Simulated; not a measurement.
# Sn, alpha-Sn (diamond): geometry optimisation

These are results of DFT, PBEsol, plane waves (420 eV) with PAW, scalar-relativistic, not measurements. The PAW files were generated under PBE, with cores re-solved for the functional.

k-point mesh 9×9×9, Fermi-Dirac smearing 0.1 eV, no spin polarisation. Cell and atoms relax.

Starting structure:

```yaml
crystal:
  lattice:
    - [0.0, 3.2456, 3.2456]
    - [3.2456, 0.0, 3.2456]
    - [3.2456, 3.2456, 0.0]
  atoms:
    - { symbol: Sn, position: [0.5, 0.5, 0.5] }
    - { symbol: Sn, position: [0.75, 0.75, 0.75] }
hamiltonian:
  xc: pbesol
  pseudopotentials:
    kind: paw
    paw:
      Sn: "pseudopotentials/Sn.paw"
basis:
  ecutwfc: 420
  fft_grid_basis: typed
kpoints:
  mp_grid: { grid: [9, 9, 9], shift: [0, 0, 0] }
magnetization:
  spin_polarized: false
scf:
  occupations: { method: fermi_dirac, width: 0.1 }
relax:
  max_steps: 60
  f_tol: 0.01
  cell: {}
```

The pressure at the start is 1.0 GPa. By how much does the volume change?

From 34.19 to 35.03 Å³ per atom, 2.5 %. The final cell has a = 6.544 Å.

How much energy does the relaxation gain?

2.6 meV per atom.

Path of the relaxation (the plane waves are chosen anew near the end, which can shift the energy a little):

```
step  E − E(final) (meV/atom)  V (Å³/atom)  P (GPa)  max force (eV/Å)
   0                     2.58       34.189     1.03             0.000
   1                     0.94       35.460    -0.51             0.000
   2                     0.15       35.029    -0.02             0.000
   3                     0.00       35.029    -0.02             0.000
```

Time and hardware: a run of the PBEsol relaxation behind this (2 atoms in its input) took 4.8 s of wall time on 4 threads (processor not recorded). The program was a development build.
